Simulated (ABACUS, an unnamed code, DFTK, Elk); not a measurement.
# Fitting the PBE energy curve of Ca

```
Ca
1.0
     0.00000    2.79420    2.79420
     2.79420    0.00000    2.79420
     2.79420    2.79420    0.00000
Ca
1
Direct
  0.00000 0.00000 0.00000
```

The cell was scaled at fixed shape and fractions and run with the unnamed code, all-electron LAPW, scalar-relativistic; PBE, k mesh 8 × 8 × 8 on the cell of 1 atom, fermi-dirac occupations of 0.05 eV, no spin polarisation, no spin-orbit coupling. Energies are those that the program minimises, any entropy of the smearing included. For a metal such a mesh isn't converged to the digits shown.

```tsv
V (Å³/atom)	energy over the lowest row (meV/atom)
41.0138	1.655
41.8865	0.000
42.7591	?
43.6317	2.505
44.5044	6.360
45.3770	11.738
46.2496	18.526
```

Question: Fit the third-order Birch-Murnaghan form, give V0, B0 and B′, and predict the energy left open.

Answer: With y = (V0/V)^(2/3), E = E0 + (9 V0 B0/16) [(y - 1)³ B′ + (y - 1)² (6 - 4y)]. Least squares through the rows shown give V0 = 42.1653 Å³/atom, E0 = -0.102 meV, B0 = 17.23 GPa (1 eV/Å³ = 160.218 GPa) and B′ = 3.26, with a largest miss of 0.005 meV. At V = 42.7591 the form with these constants gives 0.339 meV; the run gave 0.343 meV an atom. Other set-ups at this level, from all their volumes (Å³/atom, GPa): ABACUS, PseudoDojo NC SR 0.4.1 PBE standard, plane waves: V0 42.151, B0 17.26; the unnamed code, unnamed-code PAW (earlier soft set): V0 42.163, B0 17.26; DFTK, PseudoDojo SR PBE 0.4.1 standard (PBE): V0 42.144, B0 17.27; Elk, all-electron APW+lo, large basis: V0 42.167, B0 17.24.

Wall-clock times: PBE equation of state in the unnamed code (2 runs), 5.2 to 7.5 s each on one thread. The times give a sense of scale. The hosts were shared with other jobs. The unnamed code was a development build.
